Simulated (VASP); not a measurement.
A run of VASP 6.6.1:

The input INCAR:

```
SYSTEM = HgS
PREC = Accurate ; ENCUT = 520
EDIFF = 1E-6 ; ISMEAR = 0
SIGMA = 0.02 ; LREAL = .FALSE.
LASPH = .TRUE. ; NELM = 100
ALGO = Fast ; ISIF = 2
LWAVE = .FALSE. ; LCHARG = .FALSE.
GGA = PE ; NBANDS = 26
```

KPOINTS

```
regular mesh
0
G
  12 12 6
  0 0 0
```

Contents of POSCAR:

```
HgS
1.0
    3.9341309219      0.0000000000      0.0000000000
   -1.9670654609      3.4070573202      0.0000000000
    0.0000000000      0.0000000000      6.5197681822
Hg S
2 2
Direct
    0.3333333333      0.6666666667      0.0222255149
    0.6666666667      0.3333333333      0.5222255149
    0.3333333333      0.6666666667      0.3627744851
    0.6666666667      0.3333333333      0.8627744851
```

Potentials or basis: VASP PAW PBE potentials, release 64 (Hg, S).

The run is started by

```console
$ cat potpaw_PBE.64/Hg/POTCAR potpaw_PBE.64/S/POTCAR > POTCAR
$ mpirun -np 1 vasp_std > vasp.out
```

Hardware: 1 thread of Intel(R) Xeon(R) Platinum 8488C (Sapphire Rapids) (shared host).

Question: Estimate the wall time of this run.

Answer: Run time: 110 s on 1 thread of Intel(R) Xeon(R) Platinum 8488C (Sapphire Rapids), with other jobs on the host, peak memory 0.29 GiB. Counts: scf iterations 14, k points 76.
